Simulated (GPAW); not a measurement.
# HgS (F-43m) in GPAW: further runs, part 2 of 2

GPAW 26.7.0. Earlier steps stand in the parts before.

**5. Equation of state, C09-vdW**

run.py reads:

```python
from ase.eos import EquationOfState
from ase.io import Trajectory, read
from ase.units import GPa
from gpaw import GPAW, PW

atoms = read('HgS.xyz')

traj = Trajectory('eos.traj', 'w')
volumes, energies = [], []
for x in [0.94, 0.96, 0.98, 1.0, 1.02, 1.04, 1.06]:
    a = atoms.copy()
    a.set_cell(atoms.cell * x**(1 / 3), scale_atoms=True)
    calc = GPAW(mode=PW(600),
                xc={'name': 'C09-vdW', 'backend': 'libvdwxc'},
                kpts={'size': (6, 6, 6), 'gamma': True},
                occupations={'name': 'fermi-dirac', 'width': 0.05},
                nbands=18,
                convergence={'density': 1e-05, 'energy': 1e-05},
                maxiter=150,
                txt=f'eos-{x:.2f}.txt')
    a.calc = calc
    energies.append(a.get_potential_energy(force_consistent=True))
    volumes.append(a.get_volume())
    calc.write(f'eos-{x:.2f}.gpw')
    traj.write(a)
    print(f'{x:.2f} {volumes[-1]:10.4f} A^3 {energies[-1]:14.6f} eV', flush=True)

v0, e0, B = EquationOfState(volumes, energies, eos='birchmurnaghan').fit()
print(f'V0 = {v0:.4f} A^3, E0 = {e0:.6f} eV, B0 = {B / GPa:.2f} GPa')
```

HgS.xyz reads:

```xyz
2
Lattice="0.0000000000 2.9258500000 2.9258500000 2.9258500000 0.0000000000 2.9258500000 2.9258500000 2.9258500000 0.0000000000" Properties=species:S:1:pos:R:3 pbc="T T T"
Hg     0.0000000000      0.0000000000      0.0000000000
S      4.3887750000      4.3887750000      4.3887750000
```

Potentials or basis: GPAW PAW data sets (gpaw-data 1.2.1), pw.

The run is started by

```console
$ OMP_NUM_THREADS=1 python run.py
```

What it wrote:

```text
__  _  _
 | _ |_)|_||  |
 |__||  | ||/\| - 26.7.0

Input parameters:
  mode=PW(ecut=600.0),
  convergence={'density': 1e-05, 'energy': 1e-05},
  kpts=MonkhorstPack(size=(6, 6, 6), gamma=True),
  maxiter=150,
  nbands=18,
  occupations=Occupations(name='fermi-dirac', width=0.05),
  xc=XC(name='C09-vdW', backend='libvdwxc')

Diagonalizing LCAO Hamiltonian
Converting LCAO to pw mode

                    S

       Hg

Atoms  # Å, Bohr magnetons
|   | symbol |        x |        y |        z |    initial magnetic moments |
|---|--------|----------|----------|----------|-----------------------------|
| 0 |     Hg | 0.000000 | 0.000000 | 0.000000 | ( 0.0000,  0.0000,  0.0000) |
| 1 |      S | 4.299183 | 4.299183 | 4.299183 | ( 0.0000,  0.0000,  0.0000) |

Unit cell  # Å
| periodic |        x |        y |        z |  lengths |    angles |
|----------|----------|----------|----------|----------|-----------|
|      yes | 0.000000 | 2.866122 | 2.866122 | 4.053309 | 60.000000 |
|      yes | 2.866122 | 0.000000 | 2.866122 | 4.053309 | 60.000000 |
|      yes | 2.866122 | 2.866122 | 0.000000 | 4.053309 | 60.000000 |

Number of symmetries: 24
Symmetry operations  # r_c * U_cc + t_c -> r_c
|    | kind |            matrix            |
|----|------|------------------------------|
|  0 |  E   |  1, 0, 0,  0, 1, 0,  0, 0, 1 |
|  1 |  σ   |  1, 0, 0,  0, 0, 1,  0, 1, 0 |
|  2 |  σ   |  1, 0,-1,  0, 1,-1,  0, 0,-1 |
|  3 |  C3  |  1, 0,-1,  0, 0,-1,  0, 1,-1 |
|  4 |  C3  |  1,-1, 0,  0,-1, 1,  0,-1, 0 |
|  5 |  σ   |  1,-1, 0,  0,-1, 0,  0,-1, 1 |
|  6 |  σ   |  0, 1, 0,  1, 0, 0,  0, 0, 1 |
|  7 |  C3  |  0, 1, 0,  0, 0, 1,  1, 0, 0 |
|  8 |  C2  |  0, 1,-1,  1, 0,-1,  0, 0,-1 |
|  9 |  S4  |  0, 1,-1,  0, 0,-1,  1, 0,-1 |
| 10 |  C3  |  0, 0, 1,  1, 0, 0,  0, 1, 0 |
| 11 |  σ   |  0, 0, 1,  0, 1, 0,  1, 0, 0 |
| 12 |  S4  |  0, 0,-1,  1, 0,-1,  0, 1,-1 |
| 13 |  C3  |  0, 0,-1,  0, 1,-1,  1, 0,-1 |
| 14 |  S4  |  0,-1, 1,  1,-1, 0,  0,-1, 0 |
| 15 |  C2  |  0,-1, 1,  0,-1, 0,  1,-1, 0 |
| 16 |  C3  |  0,-1, 0,  1,-1, 0,  0,-1, 1 |
| 17 |  S4  |  0,-1, 0,  0,-1, 1,  1,-1, 0 |
| 18 |  S4  | -1, 1, 0, -1, 0, 1, -1, 0, 0 |
| 19 |  C3  | -1, 1, 0, -1, 0, 0, -1, 0, 1 |
| 20 |  C3  | -1, 0, 1, -1, 1, 0, -1, 0, 0 |
| 21 |  S4  | -1, 0, 1, -1, 0, 0, -1, 1, 0 |
| 22 |  σ   | -1, 0, 0, -1, 1, 0, -1, 0, 1 |
| 23 |  C2  | -1, 0, 0, -1, 0, 1, -1, 1, 0 |

BZ-sampling:
  Number of BZ points: 216
  Number of IBZ points: 16

  Monkhorst-Pack size: [6, 6, 6]
  Monkhorst-Pack shift: [0.08333333333333333, 0.08333333333333333, 0.08333333333333333]

K-points  # in reciprocal-cell coordinates
|     |                                coordinates |     weight |
|-----|--------------------------------------------|------------|
|   0 | (  0.00000000,   0.00000000,   0.00000000) | 0.00462963 |
|   1 | (  0.16666667,   0.16666667,   0.00000000) | 0.02777778 |
|   2 | (  0.16666667,   0.16666667,   0.16666667) | 0.03703704 |
|   3 | (  0.33333333,   0.16666667,   0.16666667) | 0.05555556 |
|   4 | (  0.33333333,   0.33333333,  -0.33333333) | 0.05555556 |
|   5 | (  0.33333333,   0.33333333,   0.00000000) | 0.02777778 |
|   6 | (  0.33333333,   0.33333333,   0.16666667) | 0.11111111 |
|   7 | (  0.33333333,   0.33333333,   0.33333333) | 0.03703704 |
|   8 | (  0.50000000,   0.33333333,  -0.33333333) | 0.11111111 |
|   9 | (  0.50000000,   0.33333333,  -0.16666667) | 0.05555556 |
| ... |                                            |            |
|  15 | (  0.50000000,   0.50000000,   0.50000000) | 0.01851852 |

Plane wave coefficients: 1591
Cutoff: 600.0 eV

Spin-components: 1 (collinear spins)
Bands:           18
Projectors:      11
Spin-degeneracy: 2
Datatype:        complex128

Parallelization:
  kpt:    1
  domain: 1
  band:   1

Density:
  Valence electrons: 24.0
  Components: 1
  Grid points: [24 24 24]
  Charge: 0.0  # |e|

Potential:
  Grid points: [24 24 24]

species:
  Hg:
    name:    Mercury
    Z:       80.0
    valence: 18
    core:    62
    charge:  0.0  # [|e|]
    compensation charges:
      type: gauss
      rc: 0.41  # [Å]
      lmax: 2
    cutoffs:
      filter: 2.17  # [Å]
      core: 2.06  # [Å]
    projectors
    | kind |    occ | energy [eV] | rcut [Å] |
    |------|--------|-------------|----------|
    |   6s |  2.000 |      -6.783 |    1.307 |
    |   5p |  6.000 |     -66.572 |    1.291 |
    |   6p |  0.000 |      -1.056 |    1.291 |
    |   5d | 10.000 |      -9.891 |    1.302 |
    |    s |        |      20.429 |    1.307 |
    |    d |        |      17.320 |    1.302 |

    Using partial waves for Hg as LCAO basis

  S:
    name:    Sulfur
    Z:       16.0
    valence: 6
    core:    10
    charge:  0.0  # [|e|]
    compensation charges:
      type: gauss
      rc: 0.24  # [Å]
      lmax: 2
    cutoffs:
      filter: 1.77  # [Å]
      core: 1.66  # [Å]
    projectors
    | kind |    occ | energy [eV] | rcut [Å] |
    |------|--------|-------------|----------|
    |   3s |  2.000 |     -17.254 |    0.974 |
    |   3p |  4.000 |      -7.008 |    0.979 |
    |    s |        |       9.957 |    0.974 |
    |    p |        |      20.203 |    0.979 |
    |    d |        |       0.000 |    0.900 |

    Using partial waves for S as LCAO basis

Reference energy: -544013.398625  # eV

eigensolver:
  PPCG
  Converge bands: occupied
  niter=2

density mixing:
  MSR1-Mixer
  Pratt-step length: 0.05
  Maximum mixing coefficient: 0.75
  Old densities: 10
  SVD Regularization: 0.005
  Good broyden scale: 1.0
  Trust region scale: 1.0
  Backstep threshold: 4.0
  History deletion threshold: 6.0
  Fourier metric: weight=20.0, sigma=0.015

occupation numbers:
  Fermi-Dirac:
    width: 0.0500  # eV

poisson solver:
  ecut: 4800.0  # eV

xc functional:
  name: vdW-C09 with libvdwxc
  Mode: serial
  Semilocal: GGA_X_C09X+LDA_C_PW with 2 nearest neighbor stencil
  Corresponding non-local functional: vdW-DF
  Local blocksize: 48 x 48 x 48
  PAW datasets: PBE

convergence criteria:
- Maximum integral of absolute [dens]ity change: 1e-05 electrons / valence electron
- Maximum [total energy] change in last 3 cyles: 1e-05 eV / valence electron
- Maximum integral of absolute [eigenst]ate change: 4e-08 eV^2 / valence electron
maximum number of iterations: 150

SCF iterations
|iter     | |      energy | eigst |  dens |
|---------|-|-------------|-------|-------|
|iter:   1| |  121.608859 | -0.05 |       |
|iter:   2| |  121.681099 | -1.91 | -1.32 |
|iter:   3| |  121.895192 | -1.58 | -1.36 |
|iter:   4| |  121.882924 | -2.57 | -1.90 |
|iter:   5| |  121.877563 | -3.24 | -2.28 |
|iter:   6| |  121.876988 | -4.40 | -3.00 |
|iter:   7| |  121.876938 | -5.22 | -3.61 |
|iter:   8| |  121.876938c| -6.75 | -4.23 |
|iter:   9| |  121.876938c| -7.81c| -4.96 |
|iter:  10| |  121.876938c| -8.30c| -5.71c|

Converged in 10 steps
Energy contributions relative to reference atoms: (reference = -544013.398625)

Energy contributions:
  Kinetic:          42.328596
  Coulomb:         -35.485530
  Zero:             -2.252056
  External:          0.000000
  Xc:              117.286409
  Entropy:          -0.000962
  Spinorbit:         0.000000
  ----------------------------
  Free energy:     121.876457
  Extrapolated:    121.876938

dipole moment: (-16.714669, -16.714669, -16.714669)  # |e|*Ang

Fermi level: 5.146
Eigenvalues  # (at kpt = [0.000, 0.000, 0.000])
| band index |      eig [eV] | occ [0-2] |
|------------|---------------|-----------|
|          0 |       -58.047 |     2.000 |
|        ... |               |           |
|          5 |        -2.535 |     2.000 |
|          6 |        -2.535 |     2.000 |
|          7 |        -1.540 |     2.000 |
|          8 |        -1.540 |     2.000 |
|          9 |         4.782 |     1.999 |
|         10 |         5.109 |     1.350 |
|         11 |         5.109 |     1.350 |
|         12 |         5.109 |     1.350 |
|         13 |        10.970 |     0.000 |
|         14 |        10.970 |     0.000 |
|         15 |        10.970 |     0.000 |
|         16 |        15.253 |     0.000 |
|         17 |        16.561 |     0.000 |

No gap
No difference between direct/indirect transitions
# Writing to eos-0.94.gpw (mode='')
```

Results:

```
Equilibrium volume                      : 26.14 Å³/atom
Bulk modulus                            : 58 GPa
Pressure derivative of the bulk modulus : 4.8
```

Energy against volume, from the lowest point:
| volume (Å³/atom) | energy (meV/atom) |
| --- | --- |
| 23.544 | 57.29 |
| 24.045 | 35.83 |
| 24.546 | 19.91 |
| 25.047 | 8.97 |
| 25.548 | 2.49 |
| 26.049 | 0.00 |
| 26.550 | 1.04 |

Caveat: the PAW data sets were made with another functional, which shifts forces and pressure a little.

**6. Band structure, BP86, spin-orbit coupling, no magnetisation**

run.py reads:

```python
import numpy as np
from ase.dft.bandgap import bandgap
from ase.io import read, write
from ase.units import GPa
from gpaw import GPAW, PW, setup_paths
from gpaw.spinorbit import soc_eigenstates

setup_paths.insert(0, '.')

atoms = read('POSCAR')

calc = GPAW(mode=PW(600),
            xc='GGA_X_B88+GGA_C_P86',
            kpts={'size': (6, 6, 6), 'gamma': True},
            occupations={'name': 'fermi-dirac', 'width': 0.05},
            nbands=18,
            convergence={'density': 1e-05, 'energy': 1e-05},
            maxiter=150,
            txt='gpaw.txt')
atoms.calc = calc
energy = atoms.get_potential_energy()
forces = atoms.get_forces()
stress = atoms.get_stress()
calc.write('gs.gpw')
write('result.traj', atoms)
print(f'Energy: {energy:.6f} eV')
print('Forces (eV/A):')
print(forces.round(4))
print('Stress (GPa):', (stress / GPa).round(3))
print('Fermi level:', round(calc.get_fermi_level(), 4), 'eV')
print(f'Gap: {bandgap(calc)[0]:.4f} eV, direct: {bandgap(calc, direct=True)[0]:.4f} eV')

path = atoms.cell.bandpath('GXWKGLUWLK,UX', npoints=100, eps=1e-4)
bs_calc = calc.fixed_density(kpts=path, symmetry='off', nbands=30,
                             convergence={'bands': 'CBM+6.0', 'eigenstates': 1e-6}, txt='bands.txt')
bs = bs_calc.band_structure()
bs.write('bs.json')
print(f'Gap on the path: {bandgap(bs_calc)[0]:.4f} eV')

soc = soc_eigenstates(bs_calc, theta=0, phi=0)
np.savetxt('soc_bands.dat', soc.eigenvalues(), fmt='%.4f')
mesh = soc_eigenstates('gs.gpw', theta=0, phi=0)
np.savetxt('soc_mesh.dat', mesh.eigenvalues(), fmt='%.4f')
print('Fermi level with spin-orbit coupling:', round(mesh.fermi_level, 4), 'eV')
```

POSCAR reads:

```
HgS
1.0
    0.0000000000      2.9258500000      2.9258500000
    2.9258500000      0.0000000000      2.9258500000
    2.9258500000      2.9258500000      0.0000000000
Hg S
1 1
Direct
    0.0000000000      0.0000000000      0.0000000000
    0.7500000000      0.7500000000      0.7500000000
```

Potentials or basis: PAW data sets generated in the run's folder for this functional, pw.

The run is started by

```console
$ gpaw-setup -f GGA_X_B88+GGA_C_P86 Hg S
$ OMP_NUM_THREADS=1 python run.py
```

The run converged. Its results:

- Free energy: -5.0922 eV
- Pressure: 5.1 GPa
- Band gap on the k mesh: 0.12 eV, direct
- Band gap along the path: 0.04 eV, indirect (least direct gap 0.12 eV)

Levels at the corners of the path, in eV from the valence-band top:
| point | band 21 | band 22 | band 23 | band 24 | band 25 | band 26 | band 27 | band 28 |
| --- | --- | --- | --- | --- | --- | --- | --- | --- |
| Γ | -0.08 | -0.08 | -0.07 | -0.07 | 0.04 | 0.04 | 4.92 | 4.92 |
| X | -2.47 | -2.47 | -2.28 | -2.28 | 3.23 | 3.23 | 3.37 | 3.37 |
| W | -3.06 | -2.70 | -2.52 | -2.15 | 3.81 | 3.85 | 5.15 | 5.30 |
| K | -3.10 | -2.74 | -1.96 | -1.86 | 3.31 | 3.34 | 4.64 | 4.65 |
| Γ | -0.08 | -0.08 | -0.07 | -0.07 | 0.04 | 0.04 | 4.92 | 4.92 |
| L | -1.03 | -1.03 | -1.01 | -1.01 | 1.58 | 1.58 | 6.25 | 6.25 |
| U | -3.10 | -2.74 | -1.96 | -1.86 | 3.31 | 3.34 | 4.64 | 4.65 |
| W | -3.06 | -2.70 | -2.52 | -2.15 | 3.81 | 3.85 | 5.15 | 5.30 |
| L | -1.03 | -1.03 | -1.01 | -1.01 | 1.58 | 1.58 | 6.25 | 6.25 |
| K | -3.10 | -2.74 | -1.96 | -1.86 | 3.31 | 3.34 | 4.64 | 4.65 |
| U | -3.10 | -2.74 | -1.96 | -1.86 | 3.31 | 3.34 | 4.64 | 4.65 |
| X | -2.47 | -2.47 | -2.28 | -2.28 | 3.23 | 3.23 | 3.37 | 3.37 |

Caveat: spin-orbit coupling was added after a scalar SCF, so levels and gaps hold it while energy, forces, pressure and moments don't; this program's spin-orbit splittings come out too wide for heavy elements.

**7. Overview**

```tsv
task	level	potentials or basis	spin	cutoff (eV)	band path	band points	spin axis theta (degrees)	spin axis phi (degrees)	soc after scf	grid spacing	V0 of scaled cells (Å³/atom)	B0 (GPa)
band structure	PBE	GPAW PAW data sets (gpaw-data 1.2.1), fd	off	-	GXWKGLUWLK,UX	100	-	-	-	0.16 Å	-	-
equation of state	PBEsol+D3	PAW data sets generated in the run's folder for this functional, pw	off	600	-	-	-	-	-	-	24.75	67
equation of state	mBEEF	GPAW PAW data sets (gpaw-data 1.2.1), pw	off	600	-	-	-	-	-	-	-	-
equation of state	C09-vdW	GPAW PAW data sets (gpaw-data 1.2.1), pw	off	600	-	-	-	-	-	-	26.14	58
band structure	BP86	PAW data sets generated in the run's folder for this functional, pw	SOC, no magnetisation	600	GXWKGLUWLK,UX	100	0	0	second variation	-	-	-
```

Alike in all rows: cell as given; k mesh 6 × 6 × 6; smearing fermi-dirac 0.05 eV.

Caveats: the PAW data sets were made with another functional, which shifts forces and pressure a little (some runs); the real-space grid adds noise to forces (some runs); spin-orbit coupling is left out, which moves the levels of the heavy elements (some runs); the minimum lies near or beyond the end of the volumes run (some runs); spin-orbit coupling was added after a scalar SCF, so levels and gaps hold it while energy, forces, pressure and moments don't (some runs); this program's spin-orbit splittings come out too wide for heavy elements (some runs).

Total energies depend on the potentials used, so only differences within one code and one set of settings carry meaning.
